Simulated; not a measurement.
# From barrier to diffusion: Sb in Ga2AsP

Level of theory: DFT PBEsol, scalar-relativistic, plane waves, PAW. Run with 420 eV cutoff, 2×2×2 k-mesh, Gaussian smearing of 0.02 eV, no spin polarisation.

Host crystal, relaxed:

```cif
data_structure
_symmetry_space_group_name_H-M 'P 1'
_symmetry_Int_Tables_number 1
_cell_length_a 6.7969
_cell_length_b 6.7969
_cell_length_c 6.7969
_cell_angle_alpha 33.539
_cell_angle_beta 33.539
_cell_angle_gamma 33.539
_cell_volume 85.38
loop_
_atom_site_label
_atom_site_type_symbol
_atom_site_fract_x
_atom_site_fract_y
_atom_site_fract_z
_atom_site_occupancy
Ga1 Ga 0.99750 0.99750 0.99750 1
Ga2 Ga 0.50258 0.50258 0.50258 1
P1 P 0.62511 0.62511 0.62511 1
As1 As 0.12481 0.12481 0.12481 1
```

In a supercell of 16 host sites, Sb trades places with a neighbouring P vacancy, moving 3.92 Å. Climbing-image nudged elastic band at fixed cell; the order of the saddle wasn't checked, and the small cell leaves errors of about a tenth of an eV.

A cell with an odd number of electrons and no spin polarisation is a metal by construction and may be lower with spin. Spin-orbit coupling is left out, which matters for the bands and energies of heavy elements.

```csv
image,path (Å),E − E(0) (eV)
0,0.00,0.000
1,1.43,0.463
2,2.87,0.671
3,4.30,0.668
4,5.71,0.721
5,6.83,0.321
6,7.94,0.000
```

Problem. What are the barriers forward and back, and what attempt frequency does the shape suggest?

Solution. Forward 0.72 eV, back 0.72 eV, the ends being level. For a sinusoidal profile E_b sin²(πx/l), with the Sb atom alone moving, ν = (1/l)√(E_b/2m) = 1.4×10¹² s⁻¹, within an order of magnitude of the customary 10¹³ s⁻¹; a true prefactor needs the vibrations at the minimum and at the saddle.

Problem. With ν = 10¹³ s⁻¹, how often does the exchange happen at 300, 600 and 1000 K once atom and vacancy are neighbours, taking the host as solid throughout? Does that give the diffusivity?

Solution. k = ν exp(−E_b/k_BT):
| T (K) | k (1/s) | wait (s) |
| --- | --- | --- |
| 300 | 7.7 | 0.13 |
| 600 | 8.8×10⁶ | 1.1×10⁻⁷ |
| 1000 | 2.3×10⁹ | 4.3×10⁻¹⁰ |

No. The atom can jump only when a vacancy is beside it, so where vacancies are thermal the activation energy of diffusion adds the vacancy's formation energy less any binding to Sb; where doping, quenching or off-stoichiometry fixes their number, it doesn't. And repeated exchanges only swap the two back and forth: Sb gets on when the vacancy moves round it by other jumps, which the correlation factor counts. An error of 0.1 eV in the barrier changes k by a factor of 48 at 300 K and 3.2 at 1000 K.

Cost: 1 run of about 48 core-minutes, on Intel Xeon Platinum 8259CL (Skylake/Cascade Lake) (shared hosts).